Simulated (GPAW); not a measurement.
# SiC (Moissanite 3C) (F-43m) in GPAW: settings compared

The runs below take SiC (Moissanite 3C) through single point, electron localisation function, with r2SCAN, WC.

Everything below comes from runs of GPAW 26.7.0. Logs are shortened: lines on timing, memory, paths and dates and some standing lists are left out, and cuts for length are marked. The log counts tension as positive stress, the text compression.

**The experiment to reproduce.**

From “Insight into the structural, elastic and electronic properties of a new orthorhombic 6O-SiC polytype”, 2020, pmc:7200658, for a bulk crystal of SiC: band gap 2.4 eV (indirect).

The results are compared with them further down.

### Step 1. The structure

Symmetry: F-43m, No. 216, cubic system. Conventional cell: a = 4.358 Å, b = 4.358 Å, c = 4.358 Å, α = 90.00°, β = 90.00°, γ = 90.00°. Around Si (site symmetry -43m) lie 4 C at 1.89 Å. C (site symmetry -43m) has 4 Si at 1.89 Å as nearest neighbours.

### Step 2. Single point, r2SCAN (atoms moved at random, drawn with an rms of 0.05 Å)

Input file run.py:

```python
from ase.dft.bandgap import bandgap
from ase.io import write
from ase.spacegroup import crystal
from ase.units import GPa
from gpaw import GPAW, PW

# Si 1a
# C 1a
atoms = crystal(['Si', 'C'],
                basis=[[0.004279, 0.022997, 0.997195],
                       [0.730043, 0.783053, 0.741904]],
                spacegroup=1, setting=1,  # P1
                cellpar=[3.08157135, 3.08157135, 3.08157135, 60.0, 60.0, 60.0],
                primitive_cell=True)

calc = GPAW(mode=PW(600),
            xc='MGGA_X_R2SCAN+MGGA_C_R2SCAN',
            kpts={'size': (8, 8, 8), 'gamma': True},
            occupations={'name': 'fermi-dirac', 'width': 0.05},
            nbands=11,
            convergence={'density': 1e-05, 'energy': 1e-05},
            maxiter=80,
            txt='gpaw.txt')
atoms.calc = calc
energy = atoms.get_potential_energy()
forces = atoms.get_forces()
stress = atoms.get_stress()
calc.write('gs.gpw')
write('result.traj', atoms)
print(f'Energy: {energy:.6f} eV')
print('Forces (eV/A):')
print(forces.round(4))
print('Stress (GPa):', (stress / GPa).round(3))
print('Fermi level:', round(calc.get_fermi_level(), 4), 'eV')
print(f'Gap: {bandgap(calc)[0]:.4f} eV, direct: {bandgap(calc, direct=True)[0]:.4f} eV')
```

Potentials or basis: GPAW PAW data sets (gpaw-data 1.2.1), pw.

Command:

```console
> OMP_NUM_THREADS=1 python run.py
```

gpaw.txt:

```text
__  _  _
 | _ |_)|_||  |
 |__||  | ||/\| - 26.7.0

Input parameters:
  mode=PW(ecut=600.0),
  convergence={'density': 1e-05, 'energy': 1e-05},
  kpts=MonkhorstPack(size=(8, 8, 8), gamma=True),
  maxiter=80,
  nbands=11,
  occupations=Occupations(name='fermi-dirac', width=0.05),
  xc=XC(name='MGGA_X_R2SCAN+MGGA_C_R2SCAN')

Diagonalizing LCAO Hamiltonian
Converting LCAO to pw mode

       Si       C

Atoms  # Å, Bohr magnetons
|   | symbol |        x |        y |        z |    initial magnetic moments |
|---|--------|----------|----------|----------|-----------------------------|
| 0 |     Si | 1.585083 | 0.948450 | 2.509035 | ( 0.0000,  0.0000,  0.0000) |
| 1 |      C | 4.599311 | 2.749726 | 1.866699 | ( 0.0000,  0.0000,  0.0000) |

Unit cell  # Å
| periodic |        x |        y |        z |  lengths |    angles |
|----------|----------|----------|----------|----------|-----------|
|      yes | 3.081571 | 0.000000 | 0.000000 | 3.081571 | 60.000000 |
|      yes | 1.540786 | 2.668719 | 0.000000 | 3.081571 | 60.000000 |
|      yes | 1.540786 | 0.889573 | 2.516092 | 3.081571 | 60.000000 |

Number of symmetries: 1
Symmetry operations  # r_c * U_cc + t_c -> r_c
|   | kind |            matrix            |
|---|------|------------------------------|
| 0 |  E   |  1, 0, 0,  0, 1, 0,  0, 0, 1 |

BZ-sampling:
  Number of BZ points: 512
  Number of IBZ points: 260

  Monkhorst-Pack size: [8, 8, 8]
  Monkhorst-Pack shift: [0.0625, 0.0625, 0.0625]

K-points  # in reciprocal-cell coordinates
|     |                                coordinates |     weight |
|-----|--------------------------------------------|------------|
|   0 | (  0.00000000,   0.00000000,   0.00000000) | 0.00195312 |
|   1 | (  0.00000000,   0.00000000,   0.12500000) | 0.00390625 |
|   2 | (  0.00000000,   0.00000000,   0.25000000) | 0.00390625 |
|   3 | (  0.00000000,   0.00000000,   0.37500000) | 0.00390625 |
|   4 | (  0.00000000,   0.00000000,   0.50000000) | 0.00195312 |
|   5 | (  0.00000000,   0.12500000,  -0.37500000) | 0.00390625 |
|   6 | (  0.00000000,   0.12500000,  -0.25000000) | 0.00390625 |
|   7 | (  0.00000000,   0.12500000,  -0.12500000) | 0.00390625 |
|   8 | (  0.00000000,   0.12500000,   0.00000000) | 0.00390625 |
|   9 | (  0.00000000,   0.12500000,   0.12500000) | 0.00390625 |
| ... |                                            |            |
| 259 | (  0.50000000,   0.50000000,   0.50000000) | 0.00195312 |

Plane wave coefficients: 701
Cutoff: 600.0 eV

Spin-components: 1 (collinear spins)
Bands:           11
Projectors:      10
Spin-degeneracy: 2
Datatype:        complex128

Density:
  Valence electrons: 8.0
  Components: 1
  Grid points: [18 18 18]
  Charge: 0.0  # |e|

Potential:
  Grid points: [18 18 18]

species:
  Si:
    name:    Silicon
    Z:       14.0
    valence: 4
    core:    10
    charge:  0.0  # [|e|]
    compensation charges:
      type: gauss
      rc: 0.33  # [Å]
      lmax: 2
    cutoffs:
      filter: 1.86  # [Å]
      core: 2.06  # [Å]
    projectors
    | kind |    occ | energy [eV] | rcut [Å] |
    |------|--------|-------------|----------|
    |   3s |  2.000 |     -10.812 |    1.058 |
    |   3p |  2.000 |      -4.081 |    1.058 |
    |    s |        |      16.399 |    1.058 |
    |    p |        |      23.130 |    1.058 |
    |    d |        |       0.000 |    1.058 |

    Using partial waves for Si as LCAO basis

  C:
    name:    Carbon
    Z:       6.0
    valence: 4
    core:    2
    charge:  0.0  # [|e|]
    compensation charges:
      type: gauss
      rc: 0.20  # [Å]
      lmax: 2
    cutoffs:
      filter: 1.14  # [Å]
      core: 1.14  # [Å]
    projectors
    | kind |    occ | energy [eV] | rcut [Å] |
    |------|--------|-------------|----------|
    |   2s |  2.000 |     -13.751 |    0.635 |
    |   2p |  2.000 |      -5.284 |    0.635 |
    |    s |        |      13.461 |    0.635 |
    |    p |        |      21.927 |    0.635 |
    |    d |        |       0.000 |    0.635 |

    Using partial waves for C as LCAO basis

Reference energy: -8913.972366  # eV

eigensolver:
  PPCG
  Converge bands: occupied
  niter=2

density mixing:
  MSR1-Mixer
  Pratt-step length: 0.05
  Maximum mixing coefficient: 0.75
  Old densities: 10
  SVD Regularization: 0.005
  Good broyden scale: 1.0
  Trust region scale: 1.0
  Backstep threshold: 4.0
  History deletion threshold: 6.0
  Fourier metric: weight=20.0, sigma=0.015

occupation numbers:
  Fermi-Dirac:
    width: 0.0500  # eV

poisson solver:
  ecut: 4800.0  # eV

xc functional:
  name: MGGA_X_R2SCAN+MGGA_C_R2SCAN with 2 nearest neighbor stencil

convergence criteria:
- Maximum integral of absolute [dens]ity change: 1e-05 electrons / valence electron
- Maximum [total energy] change in last 3 cyles: 1e-05 eV / valence electron
- Maximum integral of absolute [eigenst]ate change: 4e-08 eV^2 / valence electron
maximum number of iterations: 80

SCF iterations
|iter     | |      energy | eigst |  dens |
|---------|-|-------------|-------|-------|
|iter:   1| |  -21.674553 | -0.10 |       |
|iter:   2| |  -20.024331 | -1.40 | -0.58 |
|iter:   3| |  -19.044599 | -0.92 | -0.62 |
|iter:   4| |  -19.069503 | -2.64 | -1.36 |
|iter:   5| |  -19.075020 | -3.05 | -1.66 |
|iter:   6| |  -19.075119 | -5.14 | -2.57 |
|iter:   7| |  -19.075141 | -5.67 | -3.11 |
|iter:   8| |  -19.075143c| -7.00 | -3.93 |
|iter:   9| |  -19.075143c| -8.35c| -4.59 |
|iter:  10| |  -19.075143c| -9.11c| -5.56c|

Converged in 10 steps
Energy contributions relative to reference atoms: (reference = -8913.972366)

Energy contributions:
  Kinetic:          12.467006
  Coulomb:          -9.867723
  Zero:             -0.031964
  External:          0.000000
  Xc:              -21.642461
  Entropy:          -0.000000
  Spinorbit:         0.000000
  ----------------------------
  Free energy:     -19.075143
  Extrapolated:    -19.075143

dipole moment: (-4.559020, -2.070389, 6.063982)  # |e|*Ang

Fermi level: 9.128
Eigenvalues  # (at kpt = [0.000, 0.000, 0.000])
| band index |      eig [eV] | occ [0-2] |
|------------|---------------|-----------|
|          0 |        -8.061 |     2.000 |
|          1 |         7.722 |     2.000 |
|          2 |         8.167 |     2.000 |
|          3 |         8.451 |     2.000 |
|          4 |        14.997 |     0.000 |
|          5 |        15.866 |     0.000 |
|          6 |        15.962 |     0.000 |
|          7 |        16.172 |     0.000 |
|          8 |        23.300 |     0.000 |
|          9 |        23.308 |     0.000 |
|         10 |        25.874 |     0.000 |

Gap: 1.402 eV
Transition (v -> c):
  (s=0, k=0, n=3, [0.00, 0.00, 0.00]) -> (s=0, k=33, n=4, [0.00, 0.50, 0.50])
Direct/indirect transitions are different
Direct gap: 4.906 eV
Transition at: (s=0, k=230, n=3, [0.50, 0.00, 0.50])

Forces  # eV/Ang
|        x |        y |        z |
|----------|----------|----------|
| -1.38159 |  0.54127 | -0.16050 |  # Si   0
|  1.37971 | -0.54127 |  0.16197 |  # C    1

Stress tensor  # eV/Ang^3
|         x |         y |         z |
|-----------|-----------|-----------|
| -0.017903 |  0.020866 |  0.017015 |
|  0.020866 | -0.001536 | -0.007809 |
|  0.017015 | -0.007809 | -0.013797 |

# Writing to gs.gpw (mode='')
```

Run time: 2.5 min. Hardware: 1 thread of Arm Neoverse V1, shared host; peak memory 0.24 GiB.

Results:

| Item | Value |
| --- | --- |
| Free energy | -19.0751 eV |
| Pressure | 1.8 GPa |
| Largest force | 1.492 eV/Å |
| Band gap on the k mesh | 1.40 eV, indirect (least direct gap 4.91 eV) |

Forces on the atoms (eV/Å):
```
Si  -1.382  0.541 -0.161
C    1.380 -0.541  0.162
```

Stress tensor (GPa, compression positive):
```
 2.87 -3.34 -2.73
-3.34  0.25  1.25
-2.73  1.25  2.21
```

Levels at points of the mesh, in eV from the valence-band top:
```
           k point  band 1  band 2  band 3  band 4  band 5  band 6  band 7
(0.00, 0.00, 0.00)  -16.51   -0.73   -0.28    0.00    6.55    7.42    7.51
(0.00, 0.00, 0.50)  -12.87   -9.19   -1.68   -1.13    5.65    7.12    7.80
(0.00, 0.50, 0.00)  -12.93   -9.06   -1.76   -1.20    5.66    7.08    7.71
(0.00, 0.50, 0.50)  -11.43   -8.39   -3.67   -3.63    1.40    4.46   14.84
(0.50, 0.00, 0.00)  -12.80   -9.37   -1.47   -1.18    5.66    7.36    7.72
(0.50, 0.00, 0.50)  -11.44   -8.36   -3.84   -3.50    1.41    4.49   14.82
(0.50, 0.50, 0.00)  -11.43   -8.38   -3.73   -3.57    1.40    4.47   14.83
(0.50, 0.50, 0.50)  -12.96   -8.98   -1.75   -1.31    5.68    7.10    7.60
```

Caveat: the cutoff is short for stress and forces, so pressures can be off by a GPa or more; the PAW data sets were made with another functional, which shifts forces and pressure a little.

[end of part 1 of 2]
